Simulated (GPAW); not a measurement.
# GdP (Fm-3m) in GPAW: convergence with k mesh

Aim: find how far k mesh must go before the results for GdP settle, at PBE. This setting moves, with any that are tied to it; all else stays.

Everything below comes from runs of GPAW 26.7.0. Logs are shortened: lines on timing, memory, paths and dates and some standing lists are left out, and cuts for length are marked. The log counts tension as positive stress, the text compression.

## Step 1: The structure

It takes space group Fm-3m (No. 225, cubic). Conventional cell: a = 5.740 Å, b = 5.740 Å, c = 5.740 Å, α = 90.00°, β = 90.00°, γ = 90.00°. Around Gd (site symmetry m-3m) lie 6 P at 2.87 Å. Around P (site symmetry m-3m) lie 6 Gd at 2.87 Å.

The cell comes from a database or a generator and needn't be the stable form of this composition.

## Step 2: With k mesh 2 × 2 × 2

run.py reads:

```python
from ase.dft.bandgap import bandgap
from ase.io import read, write
from ase.units import GPa
from gpaw import GPAW, PW

atoms = read('GdP.xyz')
atoms.set_initial_magnetic_moments([7.0, 0.0])

calc = GPAW(mode=PW(800),
            xc='PBE',
            kpts={'size': (2, 2, 2), 'gamma': True},
            occupations={'name': 'fermi-dirac', 'width': 0.05},
            nbands=25,
            convergence={'density': 1e-05, 'energy': 1e-05},
            maxiter=100,
            txt='gpaw.txt')
atoms.calc = calc
energy = atoms.get_potential_energy()
forces = atoms.get_forces()
stress = atoms.get_stress()
calc.write('gs.gpw')
write('result.traj', atoms)
print(f'Energy: {energy:.6f} eV')
print('Forces (eV/A):')
print(forces.round(4))
print('Stress (GPa):', (stress / GPa).round(3))
print('Moments:', calc.get_magnetic_moments().round(3))
print('Fermi level:', round(calc.get_fermi_level(), 4), 'eV')
print(f'Gap: {bandgap(calc)[0]:.4f} eV, direct: {bandgap(calc, direct=True)[0]:.4f} eV')
```

GdP.xyz reads:

```xyz
2
Lattice="0.0000000000 2.8699375197 2.8699375197 2.8699375197 0.0000000000 2.8699375197 2.8699375197 2.8699375197 0.0000000000" Properties=species:S:1:pos:R:3 pbc="T T T"
Gd     0.0000000000      0.0000000000      0.0000000000
P      2.8699375197      2.8699375197      2.8699375197
```

Potentials or basis: GPAW PAW data sets (gpaw-data 1.2.1), pw.

The run is started by

```sh
$ OMP_NUM_THREADS=1 python run.py
```

Wall time 22 s (1 thread of Arm Neoverse V1, shared host); peak memory 0.2 GiB.

What came out:

| Item | Value |
| --- | --- |
| Free energy | -21.4152 eV |
| Pressure | 2.2 GPa |
| Band gap on the k mesh | none (metal or under the smearing width) |
| Net moment | 6.96 μB per cell |
| Site moments | Gd +6.79; P -0.12 μB |

## Step 3: With k mesh 3 × 3 × 3

Changes to run.py since step 2:

```diff
@@ -10,3 +10,3 @@
             xc='PBE',
-            kpts={'size': (2, 2, 2), 'gamma': True},
+            kpts={'size': (3, 3, 3), 'gamma': True},
             occupations={'name': 'fermi-dirac', 'width': 0.05},
```

GdP.xyz is that of step 2.

Potentials or basis: GPAW PAW data sets (gpaw-data 1.2.1), pw.

The run is started by

```sh
$ OMP_NUM_THREADS=1 python run.py
```

Wall time 29 s (1 thread of Arm Neoverse V1, shared host); peak memory 0.2 GiB.

What came out:

| Item | Value |
| --- | --- |
| Free energy | -22.1314 eV |
| Pressure | 0.4 GPa |
| Band gap on the k mesh | none (metal or under the smearing width) |
| Net moment | 7.09 μB per cell |
| Site moments | Gd +6.86; P -0.05 μB |

## Step 4: With k mesh 4 × 4 × 4

Changes to run.py since step 3:

```diff
@@ -10,3 +10,3 @@
             xc='PBE',
-            kpts={'size': (3, 3, 3), 'gamma': True},
+            kpts={'size': (4, 4, 4), 'gamma': True},
             occupations={'name': 'fermi-dirac', 'width': 0.05},
```

GdP.xyz is that of step 3.

The run is started by

```sh
$ OMP_NUM_THREADS=1 python run.py
```

It took 45 s on 1 thread of Arm Neoverse V1, shared host; peak memory 0.21 GiB.

Results:

```
Free energy            : -22.2673 eV
Pressure               : 0.2 GPa
Band gap on the k mesh : none (metal or under the smearing width)
Net moment             : 6.98 μB per cell
Site moments           : Gd +6.84; P -0.05 μB
```

## Step 5: With k mesh 5 × 5 × 5

Changes to run.py since step 4:

```diff
@@ -10,3 +10,3 @@
             xc='PBE',
-            kpts={'size': (4, 4, 4), 'gamma': True},
+            kpts={'size': (5, 5, 5), 'gamma': True},
             occupations={'name': 'fermi-dirac', 'width': 0.05},
```

GdP.xyz is that of step 4.

The run is started by

```sh
$ OMP_NUM_THREADS=1 python run.py
```

Run time: 54 s. Hardware: 1 thread of Arm Neoverse V1, shared host; peak memory 0.22 GiB.

Results (log left out):

- Free energy: -22.2965 eV
- Pressure: -0.1 GPa
- Band gap on the k mesh: none (metal or under the smearing width)
- Net moment: 7.01 μB per cell
- Site moments: Gd +6.85; P -0.05 μB

## Step 6: With k mesh 6 × 6 × 6

Changes to run.py since step 5:

```diff
@@ -10,3 +10,3 @@
             xc='PBE',
-            kpts={'size': (5, 5, 5), 'gamma': True},
+            kpts={'size': (6, 6, 6), 'gamma': True},
             occupations={'name': 'fermi-dirac', 'width': 0.05},
```

GdP.xyz is that of step 5.

Potentials or basis: GPAW PAW data sets (gpaw-data 1.2.1), pw.

The run is started by

```sh
$ OMP_NUM_THREADS=1 python run.py
```

Wall time 78 s (1 thread of Arm Neoverse V1, shared host); peak memory 0.23 GiB.

Results (log left out):

- Free energy: -22.3058 eV
- Pressure: -0.3 GPa
- Band gap on the k mesh: none (metal or under the smearing width)
- Net moment: 6.99 μB per cell
- Site moments: Gd +6.85; P -0.05 μB

## Step 7: With k mesh 7 × 7 × 7

Changes to run.py since step 6:

```diff
@@ -10,3 +10,3 @@
             xc='PBE',
-            kpts={'size': (6, 6, 6), 'gamma': True},
+            kpts={'size': (7, 7, 7), 'gamma': True},
             occupations={'name': 'fermi-dirac', 'width': 0.05},
```

GdP.xyz is that of step 6.

The run is started by

```sh
$ OMP_NUM_THREADS=1 python run.py
```

Run time: 96 s. Hardware: 1 thread of Arm Neoverse V1, shared host; peak memory 0.24 GiB.

The run converged. Its results:

```yaml
Free_energy: -22.3098 eV
Pressure: -0.2 GPa
Band_gap_on_the_k_mesh: none (metal or under the smearing width)
Net_moment: 6.98 μB per cell
Site_moments: Gd +6.85; P -0.05 μB
```

## Step 8: With k mesh 9 × 9 × 9

Changes to run.py since step 7:

```diff
@@ -10,3 +10,3 @@
             xc='PBE',
-            kpts={'size': (7, 7, 7), 'gamma': True},
+            kpts={'size': (9, 9, 9), 'gamma': True},
             occupations={'name': 'fermi-dirac', 'width': 0.05},
```

GdP.xyz is that of step 7.

The run is started by

```sh
$ OMP_NUM_THREADS=1 python run.py
```

Run time: 2.7 min. Hardware: 1 thread of Arm Neoverse V1, shared host; peak memory 0.28 GiB.

The run converged. Its results:

```yaml
Free_energy: -22.3127 eV
Pressure: -0.3 GPa
Band_gap_on_the_k_mesh: none (metal or under the smearing width)
Net_moment: 6.99 μB per cell
Site_moments: Gd +6.85; P -0.05 μB
```

## Step 9: With k mesh 11 × 11 × 11

Changes to run.py since step 8:

```diff
@@ -10,3 +10,3 @@
             xc='PBE',
-            kpts={'size': (9, 9, 9), 'gamma': True},
+            kpts={'size': (11, 11, 11), 'gamma': True},
             occupations={'name': 'fermi-dirac', 'width': 0.05},
```

GdP.xyz is that of step 8.

Potentials or basis: GPAW PAW data sets (gpaw-data 1.2.1), pw.

The run is started by

```sh
$ OMP_NUM_THREADS=1 python run.py
```

gpaw.txt:

```text
__  _  _
 | _ |_)|_||  |
 |__||  | ||/\| - 26.7.0

Input parameters:
  mode=PW(ecut=800.0),
  convergence={'density': 1e-05, 'energy': 1e-05},
  kpts=MonkhorstPack(size=(11, 11, 11), gamma=True),
  maxiter=100,
  nbands=25,
  occupations=Occupations(name='fermi-dirac', width=0.05),
  xc=XC(name='PBE')

Diagonalizing LCAO Hamiltonian
Converting LCAO to pw mode

                P

       Gd

Atoms  # Å, Bohr magnetons
|   | symbol |        x |        y |        z |    initial magnetic moments |
|---|--------|----------|----------|----------|-----------------------------|
| 0 |     Gd | 0.000000 | 0.000000 | 0.000000 | ( 0.0000,  0.0000,  7.0000) |
| 1 |      P | 2.869938 | 2.869938 | 2.869938 | ( 0.0000,  0.0000,  0.0000) |

Unit cell  # Å
| periodic |        x |        y |        z |  lengths |    angles |
|----------|----------|----------|----------|----------|-----------|
|      yes | 0.000000 | 2.869938 | 2.869938 | 4.058705 | 60.000000 |
|      yes | 2.869938 | 0.000000 | 2.869938 | 4.058705 | 60.000000 |
|      yes | 2.869938 | 2.869938 | 0.000000 | 4.058705 | 60.000000 |

Number of symmetries: 48
Symmetry operations  # r_c * U_cc + t_c -> r_c
|    | kind |            matrix            |
|----|------|------------------------------|
|  0 |  σ   |  1, 0, 0,  1, 0,-1,  1,-1, 0 |
|  1 |  C2  |  1, 0, 0,  1,-1, 0,  1, 0,-1 |
|  2 |  E   |  1, 0, 0,  0, 1, 0,  0, 0, 1 |
|  3 |  σ   |  1, 0, 0,  0, 0, 1,  0, 1, 0 |
|  4 |  C4  |  1, 0,-1,  1, 0, 0,  1,-1, 0 |
|  5 |  S6  |  1, 0,-1,  1,-1, 0,  1, 0, 0 |
|  6 |  σ   |  1, 0,-1,  0, 1,-1,  0, 0,-1 |
|  7 |  C3  |  1, 0,-1,  0, 0,-1,  0, 1,-1 |
|  8 |  S6  |  1,-1, 0,  1, 0, 0,  1, 0,-1 |
|  9 |  C4  |  1,-1, 0,  1, 0,-1,  1, 0, 0 |
| 10 |  C3  |  1,-1, 0,  0,-1, 1,  0,-1, 0 |
| 11 |  σ   |  1,-1, 0,  0,-1, 0,  0,-1, 1 |
| 12 |  σ   |  0, 1, 0,  1, 0, 0,  0, 0, 1 |
| 13 |  C4  |  0, 1, 0,  0, 1,-1, -1, 1, 0 |
| 14 |  C3  |  0, 1, 0,  0, 0, 1,  1, 0, 0 |
| 15 |  S6  |  0, 1, 0, -1, 1, 0,  0, 1,-1 |
| 16 |  C2  |  0, 1,-1,  1, 0,-1,  0, 0,-1 |
| 17 |  σ   |  0, 1,-1,  0, 1, 0, -1, 1, 0 |
| 18 |  S4  |  0, 1,-1,  0, 0,-1,  1, 0,-1 |
| 19 |  C4  |  0, 1,-1, -1, 1, 0,  0, 1, 0 |
| 20 |  C3  |  0, 0, 1,  1, 0, 0,  0, 1, 0 |
| 21 |  σ   |  0, 0, 1,  0, 1, 0,  1, 0, 0 |
| 22 |  S6  |  0, 0, 1,  0,-1, 1, -1, 0, 1 |
| 23 |  C4  |  0, 0, 1, -1, 0, 1,  0,-1, 1 |
| 24 |  S4  |  0, 0,-1,  1, 0,-1,  0, 1,-1 |
| 25 |  C3  |  0, 0,-1,  0, 1,-1,  1, 0,-1 |
| 26 |  C2  |  0, 0,-1,  0,-1, 0, -1, 0, 0 |
| 27 |  S6  |  0, 0,-1, -1, 0, 0,  0,-1, 0 |
| 28 |  S4  |  0,-1, 1,  1,-1, 0,  0,-1, 0 |
| 29 |  C4  |  0,-1, 1,  0, 0, 1, -1, 0, 1 |
| 30 |  C2  |  0,-1, 1,  0,-1, 0,  1,-1, 0 |
| 31 |  σ   |  0,-1, 1, -1, 0, 1,  0, 0, 1 |
| 32 |  C3  |  0,-1, 0,  1,-1, 0,  0,-1, 1 |
| 33 |  S6  |  0,-1, 0,  0, 0,-1, -1, 0, 0 |
| 34 |  S4  |  0,-1, 0,  0,-1, 1,  1,-1, 0 |
| 35 |  C2  |  0,-1, 0, -1, 0, 0,  0, 0,-1 |
| 36 |  C2  | -1, 1, 0,  0, 1, 0,  0, 1,-1 |
| 37 |  S6  | -1, 1, 0,  0, 1,-1,  0, 1, 0 |
| 38 |  S4  | -1, 1, 0, -1, 0, 1, -1, 0, 0 |
| 39 |  C3  | -1, 1, 0, -1, 0, 0, -1, 0, 1 |
| 40 |  S6  | -1, 0, 1,  0, 0, 1,  0,-1, 1 |
| 41 |  C2  | -1, 0, 1,  0,-1, 1,  0, 0, 1 |
| 42 |  C3  | -1, 0, 1, -1, 1, 0, -1, 0, 0 |
| 43 |  S4  | -1, 0, 1, -1, 0, 0, -1, 1, 0 |
| 44 |  C2  | -1, 0, 0,  0, 0,-1,  0,-1, 0 |
| 45 |  i   | -1, 0, 0,  0,-1, 0,  0, 0,-1 |
[... 96 lines left out ...]
    |    p |        |      21.705 |    0.953 |
    |    d |        |       0.000 |    0.953 |

    Using partial waves for P as LCAO basis

Reference energy: -316004.487584  # eV

eigensolver:
  PPCG
  Converge bands: occupied
  niter=2

density mixing:
  MSR1-Mixer
  Pratt-step length: 0.05
  Maximum mixing coefficient: 0.75
  Old densities: 10
  SVD Regularization: 0.005
  Good broyden scale: 1.0
  Trust region scale: 1.0
  Backstep threshold: 4.0
  History deletion threshold: 6.0
  Fourier metric: weight=20.0, sigma=0.015

occupation numbers:
  Fermi-Dirac:
    width: 0.0500  # eV

poisson solver:
  ecut: 6400.0  # eV

xc functional:
  name: PBE with 2 nearest neighbor stencil

convergence criteria:
- Maximum integral of absolute [dens]ity change: 1e-05 electrons / valence electron
- Maximum [total energy] change in last 3 cyles: 1e-05 eV / valence electron
- Maximum integral of absolute [eigenst]ate change: 4e-08 eV^2 / valence electron
maximum number of iterations: 100

SCF iterations
|iter     | |      energy | eigst |  dens |  magmom |
|---------|-|-------------|-------|-------|---------|
|iter:   1| |  -34.352014 | +0.44 |       |  +6.9986|
|iter:   2| |  -24.141591 | -0.56 | -0.31 |  +6.8528|
|iter:   3| |  -23.209458 | -1.54 | -0.98 |  +6.8595|
|iter:   4| |  -22.237456 | -1.02 | -1.02 |  +6.8999|
|iter:   5| |  -22.539005 | -1.48 | -1.21 |  +6.9234|
|iter:   6| |  -22.257034 | -1.68 | -1.22 |  +6.8823|
|iter:   7| |  -22.288299 | -2.81 | -1.29 |  +6.8612|
|iter:   8| |  -22.310478 | -2.94 | -1.54 |  +6.8520|
|iter:   9| |  -22.308982 | -4.50 | -1.82 |  +6.8605|
|iter:  10| |  -22.310184 | -4.10 | -1.86 |  +6.8885|
|iter:  11| |  -22.312713 | -3.45 | -2.07 |  +6.9443|
|iter:  12| |  -22.312710 | -5.03 | -2.28 |  +6.9673|
|iter:  13| |  -22.312064 | -4.33 | -2.50 |  +6.9843|
|iter:  14| |  -22.312015 | -5.22 | -3.15 |  +6.9870|
|iter:  15| |  -22.312015c| -6.63 | -3.82 |  +6.9872|
|iter:  16| |  -22.312015c| -8.01c| -4.60 |  +6.9872|
|iter:  17| |  -22.312015c| -8.70c| -5.23c|  +6.9872|

Converged in 17 steps
Energy contributions relative to reference atoms: (reference = -316004.487584)

Energy contributions:
  Kinetic:          43.702022
  Coulomb:         -40.438512
  Zero:             -0.590298
  External:          0.000000
  Xc:              -24.984536
  Entropy:          -0.001381
  Spinorbit:         0.000000
  ----------------------------
  Free energy:     -22.312705
  Extrapolated:    -22.312015

dipole moment: (-32.041292, -32.041292, -32.041292)  # |e|*Ang

Total magnetic moment: (0.000000, 0.000000, 6.987235)

Local magnetic moments
|        x |        y |         z |
|----------|----------|-----------|
| 0.000000 | 0.000000 |  6.853272 |  # Gd   0
| 0.000000 | 0.000000 | -0.048941 |  # P    1

Fermi level: 8.122
Eigenvalues  # (at kpt = [0.000, 0.000, 0.000])
| band index |      eig [eV] | occ [0-1] |      eig [eV] | occ [0-1] |
|------------|---------------|-----------|---------------|-----------|
|          0 |       -36.526 |     1.000 |       -33.423 |     1.000 |
|        ... |               |           |               |           |
|          2 |       -13.809 |     1.000 |       -11.541 |     1.000 |
|          3 |       -13.809 |     1.000 |       -11.541 |     1.000 |
|          4 |        -2.164 |     1.000 |        -2.117 |     1.000 |
|          5 |         3.997 |     1.000 |         7.797 |     0.999 |
|          6 |         3.997 |     1.000 |         7.797 |     0.999 |
|          7 |         3.997 |     1.000 |         7.797 |     0.999 |
[... 8 lines left out ...]
|         16 |         9.395 |     0.000 |        10.193 |     0.000 |
|         17 |         9.395 |     0.000 |        10.193 |     0.000 |
|        ... |               |           |               |           |
|         24 |        21.970 |     0.000 |        22.673 |     0.000 |

No gap
No difference between direct/indirect transitions

Forces  # eV/Ang
|        x |        y |       z |
|----------|----------|---------|
| -0.00000 | -0.00000 | 0.00000 |  # Gd   0
| -0.00000 |  0.00000 | 0.00000 |  # P    1

Stress tensor  # eV/Ang^3
|         x |        y |         z |
|-----------|----------|-----------|
|  0.001830 | 0.000000 | -0.000000 |
|  0.000000 | 0.001830 |  0.000000 |
| -0.000000 | 0.000000 |  0.001830 |

# Writing to gs.gpw (mode='')
```

Run time: 4.2 min. Hardware: 1 thread of Arm Neoverse V1, shared host; peak memory 0.33 GiB.

Results:

| Quantity | Value |
| --- | --- |
| Free energy | -22.3127 eV |
| Pressure | -0.3 GPa |
| Band gap on the k mesh | none (metal or under the smearing width) |
| Net moment | 6.99 μB per cell |
| Site moments | Gd +6.85; P -0.05 μB |

## Step 10: Result

```csv
k mesh,"energy less the tightest run, at zero smearing (meV/atom)",pressure (GPa),largest site moment (μB),SCF cycles,CPU time (s),peak memory (GiB)
2 × 2 × 2,452.47,2.16,6.79,17,22,0.2
3 × 3 × 3,93.41,0.44,6.86,19,29,0.2
4 × 4 × 4,23.46,0.19,6.84,18,45,0.21
5 × 5 × 5,8.69,-0.09,6.85,18,54,0.22
6 × 6 × 6,3.93,-0.25,6.85,17,78,0.23
7 × 7 × 7,1.70,-0.25,6.85,17,96,0.24
9 × 9 × 9,-0.09,-0.30,6.85,17,160,0.28
11 × 11 × 11,0.00,-0.29,6.85,17,250,0.33
```

Against the tightest run, the energy stays within 1 meV/atom from 9 × 9 × 9 on; the pressure stays within 0.1 GPa from 6 × 6 × 6 on; the largest site moment stays within 0.02 μB from 3 × 3 × 3 on. Meshes of other sizes hit other points, so gaps and Fermi surfaces needn't settle smoothly. The tightest run that finished is the yardstick and may itself not be fully converged.

Caveats: one-centre terms of the f shell are cut off; spin-orbit coupling is left out, which moves the levels of the heavy elements; a cell with one magnetic atom can't hold antiferromagnetic order, which such compounds often take; without U or exact exchange the f levels are misplaced, which can shift volumes.
